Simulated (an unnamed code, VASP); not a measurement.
## NaHF2: VASP beside the unnamed code

Contents of INCAR:

```
PREC     = Accurate       # precision mode
ENCUT    = 520            # plane-wave cutoff, eV
EDIFF    = 1E-7           # SCF threshold, eV
ISMEAR   = -1             # smearing method
SIGMA    = 0.05           # smearing width, eV
LREAL    = False          # projectors in reciprocal space
LASPH    = True           # aspherical terms in the spheres
NELM     = 60             # most SCF steps
ALGO     = Normal         # electronic algorithm
ISIF     = 2              # what is computed and relaxed
LWAVE    = False          # write WAVECAR
LCHARG   = False          # write CHGCAR
GGA      = PE             # functional
NBANDS   = 19             # bands
```

KPOINTS

```
regular mesh
0
Gamma
  9 9 9
```

POSCAR

```
NaHF2
1.0
    1.7370000000      1.0028574176      4.5833333333
   -1.7370000000      1.0028574176      4.5833333333
    0.0000000000     -2.0057148352      4.5833333333
Na F H
1 2 1
Direct
    0.0000000000      0.0000000000      0.0000000000
    0.5824000000      0.5824000000      0.5824000000
    0.4176000000      0.4176000000      0.4176000000
    0.5000000000      0.5000000000      0.5000000000
```

File input.yaml:

```yaml
crystal:
  lattice:
    - [1.737, 1.0028574176, 4.5833333333]
    - [-1.737, 1.0028574176, 4.5833333333]
    - [0.0, -2.0057148352, 4.5833333333]
  atoms:
    - { symbol: Na, position: [0.0, 0.0, 0.0] }
    - { symbol: F, position: [0.5824, 0.5824, 0.5824] }
    - { symbol: F, position: [0.4176, 0.4176, 0.4176] }
    - { symbol: H, position: [0.5, 0.5, 0.5] }
hamiltonian:
  xc: pbe
  pseudopotentials: { kind: paw }
kpoints:
  mp_grid: { grid: [9, 9, 9] }
scf:
  occupations: { method: fermi_dirac, width: 0.05 }
output:
  forces: true
  stress: true
  eigenvalues: true
  write_density: true
  write_potential: true
  elf: true
  volumetric_format: npy
```

Alike in both runs: task single point; functional PBE; k mesh 9 × 9 × 9; occupations fermi-dirac, width 0.05 eV; no spin polarisation.

|  | VASP | unnamed code |
| --- | --- | --- |
| version | VASP 6.6.1 | unnamed code |
| potentials or method | VASP PAW PBE potentials, release 64 (Na_pv, F, H) | unnamed-code PAW |
| plane-wave cutoff (eV) | 520 | 420 |
| valence electrons in the cell | 22 | 24 |

VASP gave:

```
gap on the k mesh at the Fermi level (eV)       : 6.95
least direct gap on the mesh (eV)               : 7.10
pressure (GPa)                                  : 1.9
largest component of the traceless stress (GPa) : 2.03
rms of the force components (eV/Å)              : 0.148
```

Q: Estimate the unnamed code's values.

A: gap on the k mesh at the Fermi level (eV): 6.97; least direct gap on the mesh (eV): 7.11; pressure (GPa): 2.0; largest component of the traceless stress (GPa): 1.61; rms of the force components (eV/Å): 0.121.

Atom by atom the forces differ by 0.027 eV/Å (rms over components). The two sets of potentials don't hold the same shells in valence.

Caveats: an odd mesh through Γ misses points on the zone boundary, where band edges often lie (VASP); odd divisions of the mesh miss points on the zone boundary, where band edges often lie, so the gap on the mesh can be too wide (unnamed code); the pressure holds a Pulay correction of +0.5 GPa for the finite cutoff (unnamed code). Expect the measured gap to be larger: semilocal functionals such as PBE lack the derivative discontinuity.

Run times:

|  | VASP | unnamed code |
| --- | --- | --- |
| wall time | not given | 2.2 s |
| run on | 1 core | 2 threads |
| processor | Intel Xeon Platinum 8488C (Sapphire Rapids) | Intel Xeon at 2.7 GHz |
| launch command | `mpirun -np 1 vasp_std > vasp.out` | `dft run input.yaml --threads 2 --pin off --max-ram 5120MiB --backend cpu --events-out ev --progress --plain --runs-dir out` |

Each run was timed once on a shared host, so it is rough. A time includes anything else that the run computed. The unnamed code was a development build. These times show the scale of the cost.
